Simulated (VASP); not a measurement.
The system is TaF3.

```xyz
4
Lattice="3.9012 0.0000 0.0000 0.0000 3.9012 0.0000 0.0000 0.0000 3.9012" Properties=species:S:1:pos:R:3 pbc="T T T"
Ta    0.0000    0.0000    0.0000
F     0.0000    0.0000    1.9506
F     0.0000    1.9506    0.0000
F     1.9506    0.0000    0.0000
```

Base run:

```yaml
Program: VASP 6.6.1
Functional: PBEsol
Potentials_or_basis: VASP PAW PBE potentials, release 64 (Ta_pv, F)
Cutoff: 520 eV
k_mesh: 7 × 7 × 7
Occupations: fermi-dirac, width 0.05 eV
Spin: no spin polarisation
Hubbard_terms: Ta d U = 2.0 eV
```

Its results: band gap on the k mesh none (metal or under the smearing width); pressure 23.5 GPa.

The run is repeated on the same cell with these changes: functional from PBEsol to PBE; hubbard terms from Ta d U = 2.0 eV to none. What comes out?

Band gap on the k mesh none (metal or under the smearing width); pressure 26.2 GPa.

Several settings changed at once, so the effect can't be laid on one alone.

Caveats: the PAW data sets were made with another functional, which shifts forces and pressure a little (some runs); U without spin polarisation on a metal has little footing (some runs); so large a pressure means that the cell lies far from this level's equilibrium, or that cutoff or potentials fall short (some runs).

Not every run made on this cell is shown here.

Wall times with 4 atoms in the input: PBE single point, 22 s; PBEsol+U single point, 24 s. They ran on one MPI rank of Intel Xeon Platinum 8488C (Sapphire Rapids). Launch command: `mpirun -np 1 vasp_std > vasp.out`. The times give a sense of scale, and aren't a controlled comparison. The hosts were shared with other jobs, which can slow a run.
